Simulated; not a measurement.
**Gradients around a point defect in ScF3 with Zr replacing Sc**

Defect: Zr replacing Sc, cell charge +1, 32 atoms; a supercell of ScF3 (space group R-3c) built from an entry of the Crystallography Open Database (COD; perhaps a calculated or model structure), with all atoms left at the host's positions.

Space group R-3:H (No. 148); a = 10.4889, c = 14.1092 Å, γ = 120.00°.

| site | Wyckoff | site symmetry | x | y | z |
| --- | --- | --- | --- | --- | --- |
| Zr | 3b | -3. | 0.0000 | 0.0000 | 0.5000 |
| Sc2 | 9d | -1 | 0.8333 | 0.1667 | 0.1667 |
| Sc5 | 3a | -3. | 0.0000 | 0.0000 | 0.0000 |
| Sc6 | 9e | -1 | 0.1667 | 0.8333 | 0.3333 |
| F9 | 18f | 1 | 0.8333 | 0.9678 | 0.4167 |
| F10 | 18f | 1 | 0.0000 | 0.8012 | 0.7500 |
| F11 | 18f | 1 | 0.8333 | 0.4678 | 0.4167 |
| F12 | 18f | 1 | 0.3333 | 0.9678 | 0.4167 |

One atom of each set is listed; the run and its k-mesh use a cell of 32 atoms with edges of 7.67, 7.67, 7.67 Å.

All values are calculated (DFT, PBE, plane waves and PAW, scalar-relativistic, 420 eV cutoff, Γ-centred 3×3×3 k-points, Fermi–Dirac smearing 0.01 eV, cell charge +1), not measured.

Conventions: |V_zz| ≥ |V_yy| ≥ |V_xx|, η = (V_xx − V_yy)/V_zz, C_Q = eQV_zz/h.

Moments used: Q(91Zr) = -176.0 mb; Q(45Sc) = -220.0 mb. A dash for C_Q marks nuclei without such a moment.

The last gradient column comes from a run on the pure host: its own cell of 8 atoms at the same lattice, PBE, 8×8×8 k-points, atoms as given. Small differences can come from the two k-meshes. The host run has forces up to 0.3 eV/Å, so its positions are off equilibrium and its gradients hang on them. Its pressure is 8 GPa.

Task: List the sites by distance from the defect with their parameters.

Result: The run is not spin-polarised.

```tsv
site	atoms alike	distance (Å)	to the next image (Å)	V_zz (10²¹ V/m²)	η	C_Q (MHz)	V_zz (η) in the pure host
Zr	1	0.00	7.67	-2.62	0.00	11.1	Sc -0.89 (0.00)
F9	6	1.99	5.78	4.83	0.16	–	5.01 (0.16)
Sc6	3	3.83	3.83	1.96	0.52	-10.4	-0.89 (0.00)
F12	6	3.86	4.73	4.96	0.24	–	5.01 (0.16)
F10	6	4.10	4.53	4.97	0.27	–	5.01 (0.16)
F11	6	5.08	5.78	4.94	0.18	–	5.01 (0.16)
Sc2	3	5.24	5.24	-1.00	0.44	5.32	-0.89 (0.00)
Sc5	1	6.50	6.50	-0.88	0.00	4.70	-0.89 (0.00)
```

Against the pure host, among the host's own atoms, the gradient tensor moves most on Sc6 at 3.83 Å, by 1.85 along its most changed direction (V_zz from -0.89 to 1.96, now along another axis); on Sc5, the farthest listed (6.50 Å), it moves by 0.00. On Sc6 the largest value lies along another axis than in the host, so the two V_zz can't be compared directly.

The impurity has 6 F at 1.99 Å.

The defect repeats with the cell of 32 atoms, so it feels its images. Sc6, F10, Sc2 and Sc5 lie about as near to a second image as to the first, so V_zz and η there (zeros too) aren't those beside a lone defect. A uniform background compensates the cell's charge. Without spin–orbit coupling (the program notes it for Zr) the gradients can shift by some per cent, and by up to a factor of two, as the program warns. The cell keeps the host's lattice, and with the defect in it the PBE pressure is 10 GPa (in a charged cell this depends on the convention for the mean potential). The neighbours have not yet relaxed around the defect (largest force 0.58 eV/Å), and relaxing can change the values around it severalfold.

Time and hardware: of two timed runs behind this (inputs of 8 to 32 atoms), the shorter needed 20 s of wall time and the longer 81 s, on one thread of Arm Neoverse V1 or Intel Xeon at 2.5 GHz (Skylake/Cascade Lake). Launch command: `dft run input.yaml --threads 1 --pin off --max-ram 3072MiB --backend cpu --events-out ev --progress --plain --runs-dir out`. The machines were shared, so the times are rough. The program was a development build.
